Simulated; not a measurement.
input.yaml for NiHg

```yaml
crystal:
  lattice:
    - [2.9649228462, 0.1234712791, 0.0389141009]
    - [0.1234712791, 3.0059179743, 0.1202593355]
    - [0.0409347661, 0.1265039576, 3.1751152014]
  atoms:
    - { symbol: Ni, position: [0.5, 0.5, 0.5] }
    - { symbol: Hg, position: [0.0, 0.0, 0.0] }
basis:
  ecutwfc: 420
kpoints:
  mp_grid: { grid: [2, 1, 5] }
hamiltonian:
  xc: lda
  hubbard: { sites: [{ species: Ni, l: d, u_eff: 5.7 }], projectors: atomic }
  dispersion: d3bj
scf:
  occupations: { method: gaussian, width: 0.1 }
  max_iter: 40
output:
  forces: true
  stress: true
  eigenvalues: true
```

Command:

```bash
dft run input.yaml --threads 1 --pin off --max-ram 1331MiB --backend cpu --events-out ev --progress --plain --runs-dir out
```

From the log (HF is the Harris–Foulkes energy, dr2 the density residual in eV):

```text
Warning: the engine holds no damping parameters fitted to this dispersion correction and functional, so the run takes those fitted to pbe (hamiltonian.dispersion, under Limitations)
Pseudopotential: Ni, paw, valence charge 18, recommended cutoff 420 eV (normal)
Pseudopotential: Hg, paw, valence charge 20, recommended cutoff 420 eV (normal)
Crystal: 2 atoms, lattice volume = 28.201 Å³
Basis set: ecut = 420 eV, 541 PW (Γ)
Bands: 23, of which v1, the nominal top of the filled ones, is band 19 counted from 1 (18 counted from 0)
Symmetry: 2 space group operations
Space group: P-1 (ITA 2), of the structure as read, at distance tolerance 3.0e-5 Å
k-points: 6 of 10
PAW frozen core: Ni, regenerated for the run's functional, and the local potential with it (the file was generated under x = pbe(κ = 0.804, μ = 0.2195), c = pbe(β = 0.0667))
PAW frozen core: Hg, regenerated for the run's functional, and the local potential with it (the file was generated under x = pbe(κ = 0.804, μ = 0.2195), c = pbe(β = 0.0667))
Initial density: superposition of atomic densities
SCF iter   1: HF=-19300.231999 eV  Δρ=3.29e-1  dr2=2.87e1
SCF iter   2: HF=-19298.951705 eV  Δρ=2.85e-1  dr2=1.02e1
SCF iter   3: HF=-19296.728262 eV  Δρ=5.97e-2  dr2=3.06e-1
SCF iter   4: HF=-19296.711074 eV  Δρ=3.36e-2  dr2=8.00e-2
   ...
SCF iter   9: HF=-19296.757801 eV  Δρ=3.31e-4  dr2=1.45e-5
SCF iter  10: HF=-19296.757802 eV  Δρ=4.86e-5  dr2=3.83e-7
SCF iter  11: F=-19296.757802 eV  HF=-19296.757802 eV  Δρ=1.17e-5  dr2=8.84e-9
SCF 1 converged in 11 iterations: F = -19296.757802 eV  dr2 = 8.84e-9
SCF converged after 11 iterations
Free energy (F): -19296.757802 eV
E sigma→0 (E₀):  -19296.757243 eV
Entropy (-TS):   -0.001119 eV (-0.559 meV/atom)
Fermi energy:    18.320551 eV
--- Forces (eV/Å), atoms counted from 1 ---
  atom   1  Ni     0.00000000     0.00000000     0.00000000
  atom   2  Hg     0.00000000     0.00000000     0.00000000
--- Stress (GPa, compression-positive) ---
       37.178412      -6.996013       0.708402
       -6.995993     -53.719129      -7.401691
        0.708431      -7.401689       0.676127
  P = ⅓ Tr σ = -5.2882 GPa (-52.882 kbar)
```

The inputs are trials, many of them unsound on purpose. Their numbers show the effect of the settings and aren't properties of the material. Under a U the state reached may not be the lowest.

Wall times with 2 atoms in the input: LDA+D3(BJ)+U single point, 1.9 s; PBE single point, 2.5 s. They ran on one thread (processor not recorded). The times give a sense of scale, and aren't a controlled comparison. The program was a development build.
